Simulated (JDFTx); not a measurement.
Crystal: TlCl.

```
CELL_PARAMETERS angstrom
3.83400 0.00000 0.00000
0.00000 3.83400 0.00000
0.00000 0.00000 3.83400
ATOMIC_POSITIONS crystal
Tl 0.00000 0.00000 0.00000
Cl 0.50000 0.50000 0.50000
```

A run of JDFTx 1.7.0 (patched build) on this cell left the log below. Logs are shortened: lines on timing, memory, paths and dates and some standing lists are left out, and cuts for length are marked.

```text
*************** JDFTx 1.7.0 (patched build) ***************

[... 9 lines left out ...]
---------- Initializing the Grid ----------
R =
[      7.24521            0            0  ]
[            0      7.24521            0  ]
[            0            0      7.24521  ]
unit cell volume = 380.323
G =
[   0.867219          0          0  ]
[          0   0.867219          0  ]
[          0          0   0.867219  ]
Minimum fftbox size, Smin = [  52  52  52  ]
Chosen fftbox size, S = [  54  54  54  ]

---------- Initializing tighter grid for wavefunction operations ----------
R =
[      7.24521            0            0  ]
[            0      7.24521            0  ]
[            0            0      7.24521  ]
unit cell volume = 380.323
G =
[   0.867219          0          0  ]
[          0   0.867219          0  ]
[          0          0   0.867219  ]
Minimum fftbox size, Smin = [  40  40  40  ]
Chosen fftbox size, S = [  40  40  40  ]

---------- Exchange Correlation functional ----------
Initalized Slater LDA exchange.
Initalized Perdew-Wang LDA correlation.

---------- Setting up pseudopotentials ----------
Width of ionic core gaussian charges (only for fluid interactions / plotting) set to 0

Reading pseudopotential file 'pseudo/Tl.upf':
  'Tl' pseudopotential, 'SLA  PW   NOGX NOGC' functional
  Generated using ONCVPSP code by D. R. Hamann
  13 valence electrons, 3 orbitals, 6 projectors, 1001 radial grid points, with lMax = 2
    5D    l: 2   occupation: 10.0   eigenvalue: -0.574157
    6S    l: 0   occupation:  2.0   eigenvalue: -0.361232
    6P    l: 1   occupation:  1.0   eigenvalue: -0.094660
  Core radius for overlap checks: 2.47 bohrs.

Reading pseudopotential file 'pseudo/Cl.upf':
  'Cl' pseudopotential, 'SLA  PW   NOGX NOGC' functional
  Generated using ONCVPSP code by D. R. Hamann
  7 valence electrons, 2 orbitals, 6 projectors, 1001 radial grid points, with lMax = 2
    3S    l: 0   occupation:  2.0   eigenvalue: -0.760433
    3P    l: 1   occupation:  5.0   eigenvalue: -0.319777
[... 48 lines left out ...]
SCF: Cycle:  4   F: -66.011708201954036   dF: -1.147e-06   |Residual|: 1.257e-04   |deigs|: 2.042e-04
	FillingsUpdate:  mu: +0.197752185  nElectrons: 20.000000
SCF: Cycle:  5   F: -66.011708718049746   dF: -5.161e-07   |Residual|: 4.119e-05   |deigs|: 2.022e-04
	FillingsUpdate:  mu: +0.197759822  nElectrons: 20.000000
SCF: Cycle:  6   F: -66.011708918983203   dF: -2.009e-07   |Residual|: 1.529e-05   |deigs|: 1.483e-04
	FillingsUpdate:  mu: +0.197762875  nElectrons: 20.000000
SCF: Cycle:  7   F: -66.011709008809163   dF: -8.983e-08   |Residual|: 1.082e-05   |deigs|: 1.074e-04
[... 9 lines left out ...]
SCF: Cycle: 12   F: -66.011709061362637   dF: +1.668e-09   |Residual|: 3.717e-05   |deigs|: 4.273e-05
	FillingsUpdate:  mu: +0.197752282  nElectrons: 20.000000
SCF: Cycle: 13   F: -66.011709060201497   dF: +1.161e-09   |Residual|: 4.452e-05   |deigs|: 1.823e-05
	FillingsUpdate:  mu: +0.197750168  nElectrons: 20.000000
SCF: Cycle: 14   F: -66.011709058216496   dF: +1.985e-09   |Residual|: 5.361e-05   |deigs|: 1.616e-05
	FillingsUpdate:  mu: +0.197761218  nElectrons: 20.000000
SCF: Cycle: 15   F: -66.011709064714907   dF: -6.498e-09   |Residual|: 7.919e-06   |deigs|: 1.906e-05
	FillingsUpdate:  mu: +0.197758092  nElectrons: 20.000000
SCF: Cycle: 16   F: -66.011709063971793   dF: +7.431e-10   |Residual|: 1.997e-05   |deigs|: 1.467e-05
	FillingsUpdate:  mu: +0.197758069  nElectrons: 20.000000
SCF: Cycle: 17   F: -66.011709063955266   dF: +1.653e-11   |Residual|: 2.029e-05   |deigs|: 1.086e-05
	FillingsUpdate:  mu: +0.197761955  nElectrons: 20.000000
SCF: Cycle: 18   F: -66.011709064877408   dF: -9.221e-10   |Residual|: 4.027e-06   |deigs|: 3.148e-05
	FillingsUpdate:  mu: +0.197762899  nElectrons: 20.000000
SCF: Cycle: 19   F: -66.011709064919927   dF: -4.252e-11   |Residual|: 1.608e-07   |deigs|: 1.393e-05
SCF: Converged (|Delta E|<1.000000e-09 for 2 iters).

Setting wave functions to eigenvectors of Hamiltonian
Converging empty states (this may take a while):
EmptyStates: None of the convergence criteria satisfied.
|deigs|: 5.859e-04

# Stress tensor in Cartesian coordinates [Eh/a0^3]:
[   0.00010918            0            0  ]
[            0   0.00010918            0  ]
[            0            0   0.00010918  ]

# Ionic positions in lattice coordinates:
ion Tl   0.000000000000000   0.000000000000000   0.000000000000000 1
ion Cl   0.500000000000000   0.500000000000000   0.500000000000000 1

# Forces in Cartesian coordinates:
force Tl   0.000000000000000  -0.000000000000000  -0.000000000000000 1
force Cl  -0.000000000000000  -0.000000000000000  -0.000000000000000 1

# Energy components:
   Eewald =      -52.7578359427041121
       EH =       13.7786359918302210
     Eloc =      -43.3938193636769896
      Enl =       -8.2788291293909122
      Exc =      -23.3677276338540274
 Exc_core =       11.1272339809223197
       KE =       36.8806330319535789
-------------------------------------
     Etot =      -66.0117090649199270
       TS =        0.0000000000000006
-------------------------------------
        F =      -66.0117090649199270

IonicMinimize: Iter:   0  F: -66.011709064919927  |grad|_K:        nan
IonicMinimize: None of the convergence criteria satisfied after 0 iterations.

#--- Lowdin population analysis ---
# oxidation-state Tl +0.276
# oxidation-state Cl -0.249

Dumping 'run.eigStats' ...
	eMin: -0.316461 at state 0 ( [ +0.000000 +0.000000 +0.000000 ] spin 0 )
	HOMO: +0.179433 at state 3 ( [ +0.000000 +0.000000 +0.428571 ] spin 0 )
	mu  : +0.197763
	LUMO: +0.266047 at state 3 ( [ +0.000000 +0.000000 +0.428571 ] spin 0 )
	eMax: +0.675783 at state 1 ( [ +0.000000 +0.000000 +0.142857 ] spin 0 )
	HOMO-LUMO gap: +0.086614
	Optical gap  : +0.086614 at state 3 ( [ +0.000000 +0.000000 +0.428571 ] spin 0 )
WARNING: the last solve of the electrons (or of bands or displaced states from it) ended unconverged.
Done!
[note: mu as printed may lie anywhere between the filled and the empty levels]
```

Question: Write the input and the command behind it.

Answer: Single point with LDA, no spin polarisation. The files as run (others can give the same):

TlCl.in
```
lattice \
    3.8340000000     0.0000000000     0.0000000000 \
    0.0000000000     3.8340000000     0.0000000000 \
    0.0000000000     0.0000000000     3.8340000000
latt-scale 1.889726124626 1.889726124626 1.889726124626
coords-type Lattice
ion Tl     0.0000000000     0.0000000000     0.0000000000 1
ion Cl     0.5000000000     0.5000000000     0.5000000000 1

ion-species pseudo/Tl.upf
ion-species pseudo/Cl.upf
elec-cutoff 31 248
elec-ex-corr lda-PW
kpoint-folding 7 7 7
elec-smearing Gauss 0.0018374661
elec-n-bands 16
electronic-SCF nIterations 100 energyDiffThreshold 1e-09
electronic-minimize nIterations 30 energyDiffThreshold 1e-7
converge-empty-states yes
forces-output-coords Cartesian

dump-name run.$VAR
dump End Ecomponents EigStats BandEigs Kpoints Forces Stress
```

Potentials or basis: PseudoDojo-SR-LDA-0.4.1-standard with smoothed tails.
The run is started by
```console
$ jdftx -c 1 -i TlCl.in -o TlCl.out
```

Caveat: the empty levels aren't tightly converged; spin-orbit coupling is left out, which as a rule narrows the gap of such compounds by several tenths of an eV; an odd mesh through Γ misses points on the zone boundary, where band edges often lie.

Time and hardware: the LDA single point behind this (2 atoms in its input) needed 57 s of wall time on one thread of Arm Neoverse V2. The host was shared with other jobs, which can slow a run.
